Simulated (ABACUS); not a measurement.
ScRu3C under changes of volume

One of the cells (13.398 Å³/atom); the others are scaled copies at fixed shape and fractional positions:

```
Ru Sc C
1.0
     4.06131    0.00000    0.00000
     0.00000    4.06131    0.00000
     0.00000    0.00000    4.06131
Ru Sc C
3 1 1
Direct
  0.50000 0.50000 0.00000
  0.50000 0.00000 0.50000
  0.00000 0.50000 0.50000
  0.00000 0.00000 0.00000
  0.50000 0.50000 0.50000
```

The cell comes from a database or a generator and needn't be the stable form of this composition.

* Program: ABACUS 3.10.1
* Functional: PBE
* Potentials or basis: PseudoDojo NC SR 0.4.1 PBE standard
* Cutoff: 1143 eV
* Density cutoff: 4572 eV
* Basis: plane waves
* k mesh: 7 × 7 × 7
* Occupations: fermi-dirac, width 0.05 eV
* Spin: no spin polarisation

| volume (Å³/atom) | energy over the lowest point (meV/atom) | pressure (GPa) |
| --- | --- | --- |
| 12.594 | 56.32 | 20.5 |
| 12.862 | 27.72 | 13.9 |
| 13.130 | 9.50 | 8.0 |
| 13.398 | 0.58 | 2.8 |
| 13.666 | 0.00 | -2.0 |
| 13.934 | 6.91 | -6.2 |
| 14.201 | ? | ? |

What does the run at 14.201 Å³/atom give?

Energy over the lowest point 20.53 meV/atom; pressure -10.0 GPa.

Worked out: A Birch-Murnaghan fit of order 3 (a polynomial in V^(-2/3)) to the other rows has its minimum at 13.55 Å³/atom with B0 = V·E''(V) = 237 GPa and B' = 4.5. It gives 20.47 meV/atom at 14.201 Å³/atom, against the run's 20.53, and -dE/dV = -10.0 GPa, against -10.0.

Energies are extrapolated to zero smearing.

Caveats: there are fewer bands than atomic start orbitals, so a level may be missed at k points of high symmetry.

Time and hardware: 7 timed runs behind this (PBE equation of state; inputs of 5 atoms) took 20 to 22 s of wall time each (median 20 s), on 4 MPI ranks of Intel Xeon Platinum 8488C (Sapphire Rapids). Launch command: `OMP_NUM_THREADS=1 mpirun -np 4 abacus > log`. The hosts were shared, so the times are rough.
